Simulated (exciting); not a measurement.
# Si (P-1) in exciting: density of states with r2SCAN

Aim: the density of states of Si with r2SCAN.

All numbers are computed with exciting sodium; they aren't measurements. Logs are shortened: lines on timing, memory, paths and dates and some standing lists are left out, and cuts for length are marked.

## Step 1: Starting point

The typed cell holds 1 atom: a = 2.663 Å, b = 2.615 Å, c = 2.488 Å, α = 88.18°, β = 90.31°, γ = 122.18°.

This isn't the form of Si at room conditions, which is diamond.

## Step 2: Density of states, r2SCAN

input.xml

```xml
<input>
  <title>Si</title>
  <structure speciespath="./" tshift="false">
    <crystal scale="1.88972612463">
      <basevect>2.662250300000 -0.036242330000 -0.006830950000</basevect>
      <basevect>-1.362511930000 2.231760680000 0.041896510000</basevect>
      <basevect>-0.006429030000 0.041819640000 2.487760730000</basevect>
    </crystal>
    <species speciesfile="Si.xml" rmt="2">
      <atom coord="0.000000000000 0.000000000000 0.000000000000"/>
    </species>
  </structure>
  <groundstate do="fromscratch" ngridk="8 8 8" rgkmax="6.5" gmaxvr="14" lmaxapw="10" lmaxmat="10" lmaxvr="8" stype="Gaussian" swidth="0.00367493" nempty="8" ValenceRelativity="zora" epsengy="1e-05" epspot="1e-05" maxscl="60" outputlevel="low">
    <libxc exchange="XC_GGA_X_PBE" correlation="XC_GGA_C_PBE"/>
    <mgga exchange="XC_MGGA_X_R2SCAN" correlation="XC_MGGA_C_R2SCAN"/>
  </groundstate>
  <properties>
    <dos nwdos="400" winddos="-0.3 0.3" inttype="tetra" ngrdos="100" nsmdos="2" lmirep="true"/>
  </properties>
</input>
```

Potentials or basis: all-electron LAPW+lo, shipped species files, valence relativity zora.

On the command line:

```bash
> OMP_NUM_THREADS=1 exciting_smp
```

INFO.OUT:

```text
================================================================================
EXCITING SODIUM started
[... 10 lines left out ...]

 Lattice vectors (cartesian) :
      5.0309239422     -0.0684880778     -0.0129086247
     -2.5747743892      4.2174164609      0.0791729295
     -0.0121491059      0.0790276662      4.7011864433

 Reciprocal lattice vectors (cartesian) :
      1.2593571295      0.7690315519     -0.0096730275
      0.0203927725      1.5027417839     -0.0252086199
      0.0031145357     -0.0231961295      1.3369085353

 Unit cell volume                           :      98.8889699559
 Brillouin zone volume                      :       2.5083708886

 Species :    1 (Si)
     parameters loaded from                 :    Si.xml
     name                                   :    silicon

     atomic positions (lattice) :
       1 :   0.00000000  0.00000000  0.00000000

 Total number of atoms per unit cell        :       1

 Spin treatment                             :    spin-unpolarised

 Number of Bravais lattice symmetries       :       2
 Number of crystal symmetries               :       2

 k-point grid                               :       8    8    8
 Total number of k-points                   :     260
 k-point set is reduced with crystal symmetries

 R^MT_min * |G+k|_max (rgkmax)              :       6.50000000

 G-vector grid sizes                        :      24    24    24
 Total number of G-vectors                  :    4573

 Total nuclear charge                       :     -14.00000000
 Total electronic charge                    :      14.00000000

 Number of empty states                     :       8
 Total number of valence states             :      11

 Exchange-correlation type                  :     100
     libxc; exchange: Re-regularized SCAN exchange by Furness et al; correlation: Re-regularized SCAN correlation by Furness et al (see libxc for references)
 GGA functional to construct the basis      :
     libxc; exchange: Perdew, Burke & Ernzerhof; correlation: Perdew, Burke & Ernzerhof (see libxc for references)

 Smearing scheme                            :    Gaussian
 Smearing width                             :       0.00367493

++++++++++++++++++++++++++++++++++++++++++++++++++++++++++++++++++++++++++++++++
+ Ending initialization                                                        +
++++++++++++++++++++++++++++++++++++++++++++++++++++++++++++++++++++++++++++++++

********************************************************************************
* Groundstate module started                                                   *
********************************************************************************
 Output level for this task is set to low

++++++++++++++++++++++++++++++++++++++++++++++++++++++++++++++++++++++++++++++++
[... 5 lines left out ...]
+ SCF iteration number :    1                                                  +
++++++++++++++++++++++++++++++++++++++++++++++++++++++++++++++++++++++++++++++++
 Total energy                               :      -289.89306658
 _______________________________________________________________
 Fermi energy                               :         0.33429814
 DOS at Fermi energy (states/Ha/cell)       :        14.51998992
 Electron charge: Core leakage              :         0.00372487

++++++++++++++++++++++++++++++++++++++++++++++++++++++++++++++++++++++++++++++++
+ SCF iteration number :    2                                                  +
++++++++++++++++++++++++++++++++++++++++++++++++++++++++++++++++++++++++++++++++
 Total energy                               :      -290.14599671
 _______________________________________________________________
 Fermi energy                               :         0.32883287
 DOS at Fermi energy (states/Ha/cell)       :        14.11854111
 Electron charge: Core leakage              :         0.00365567

 RMS change in effective potential (target) :  0.868002E-02  ( 0.100000E-04)
 Absolute change in total energy   (target) :  0.252930      ( 0.100000E-04)
 Charge distance                   (target) :  0.328212E-02  ( 0.100000E-04)

++++++++++++++++++++++++++++++++++++++++++++++++++++++++++++++++++++++++++++++++
+ SCF iteration number :    3                                                  +
++++++++++++++++++++++++++++++++++++++++++++++++++++++++++++++++++++++++++++++++
 Total energy                               :      -290.15029958
 _______________________________________________________________
 Fermi energy                               :         0.32902036
 DOS at Fermi energy (states/Ha/cell)       :        14.06701819
 Electron charge: Core leakage              :         0.00365312

 RMS change in effective potential (target) :  0.416318E-02  ( 0.100000E-04)
 Absolute change in total energy   (target) :  0.430288E-02  ( 0.100000E-04)
 Charge distance                   (target) :  0.168073E-03  ( 0.100000E-04)

++++++++++++++++++++++++++++++++++++++++++++++++++++++++++++++++++++++++++++++++
+ SCF iteration number :    4                                                  +
++++++++++++++++++++++++++++++++++++++++++++++++++++++++++++++++++++++++++++++++
 Total energy                               :      -290.13721649
 _______________________________________________________________
 Fermi energy                               :         0.32918051
 DOS at Fermi energy (states/Ha/cell)       :        14.02126141
 Electron charge: Core leakage              :         0.00365553

 RMS change in effective potential (target) :  0.409603E-02  ( 0.100000E-04)
 Absolute change in total energy   (target) :  0.130831E-01  ( 0.100000E-04)
 Charge distance                   (target) :  0.108460E-03  ( 0.100000E-04)
[... 127 lines left out ...]
 RMS change in effective potential (target) :  0.106634E-05  ( 0.100000E-04)
 Absolute change in total energy   (target) :  0.149903E-04  ( 0.100000E-04)
 Charge distance                   (target) :  0.535486E-07  ( 0.100000E-04)

++++++++++++++++++++++++++++++++++++++++++++++++++++++++++++++++++++++++++++++++
+ SCF iteration number :   15                                                  +
++++++++++++++++++++++++++++++++++++++++++++++++++++++++++++++++++++++++++++++++
 Total energy                               :      -290.13912404
 _______________________________________________________________
 Fermi energy                               :         0.32962098
 DOS at Fermi energy (states/Ha/cell)       :        13.87452648
 Electron charge: Core leakage              :         0.00365393

 RMS change in effective potential (target) :  0.357406E-06  ( 0.100000E-04)
 Absolute change in total energy   (target) :  0.800686E-05  ( 0.100000E-04)
 Charge distance                   (target) :  0.286824E-07  ( 0.100000E-04)

++++++++++++++++++++++++++++++++++++++++++++++++++++++++++++++++++++++++++++++++
+ SCF iteration number :   16                                                  +
++++++++++++++++++++++++++++++++++++++++++++++++++++++++++++++++++++++++++++++++
 Total energy                               :      -290.13911981
 _______________________________________________________________
 Fermi energy                               :         0.32962099
 DOS at Fermi energy (states/Ha/cell)       :        13.87452705
 Electron charge: Core leakage              :         0.00365393

 RMS change in effective potential (target) :  0.268601E-06  ( 0.100000E-04)
 Absolute change in total energy   (target) :  0.422984E-05  ( 0.100000E-04)
 Charge distance                   (target) :  0.153896E-07  ( 0.100000E-04)

++++++++++++++++++++++++++++++++++++++++++++++++++++++++++++++++++++++++++++++++
| Convergency criteria checked for the last 2 iterations                       +
| Convergence targets achieved. Performing final SCF iteration                 +
++++++++++++++++++++++++++++++++++++++++++++++++++++++++++++++++++++++++++++++++
 Total energy                               :      -290.13912203
 _______________________________________________________________
 Fermi energy                               :         0.32962099
 DOS at Fermi energy (states/Ha/cell)       :        13.87452684
 Electron charge: Core leakage              :         0.00365393

++++++++++++++++++++++++++++++++++++++++++++++++++++++++++++++++++++++++++++++++
[... 12 lines left out ...]
| EXCITING SODIUM stopped                                                      =
================================================================================
```

It took 76 s on 1 thread of Intel Xeon Platinum 8488C (Sapphire Rapids), shared host; peak memory 0.15 GiB.

Results:

```yaml
Band_gap_on_the_k_mesh: none (metal or under the smearing width)
Density_of_states_at_the_Fermi_level: 0.51 states/eV per cell
```

States per cell in windows of 1 eV (zero at the Fermi level; states under -8 eV left out):
```
from (eV)  total  Si1 p  Si1 s  Si1 d
     -8.0   0.26   0.03   0.09   0.00
     -7.0   0.26   0.05   0.07   0.00
     -6.0   0.33   0.08   0.06   0.01
     -5.0   0.34   0.09   0.05   0.01
     -4.0   0.37   0.11   0.04   0.01
     -3.0   0.46   0.15   0.04   0.01
     -2.0   0.39   0.13   0.03   0.02
     -1.0   0.33   0.10   0.03   0.02
      0.0   0.36   0.10   0.03   0.03
      1.0   0.33   0.09   0.03   0.03
      2.0   0.36   0.09   0.04   0.04
      3.0   0.44   0.09   0.05   0.05
      4.0   0.44   0.10   0.04   0.05
      5.0   0.49   0.12   0.05   0.05
      6.0   0.51   0.14   0.04   0.06
      7.0   0.57   0.16   0.04   0.07
```

Caveat: this version's total energy under meta-GGAs is doubtful, so none is listed.
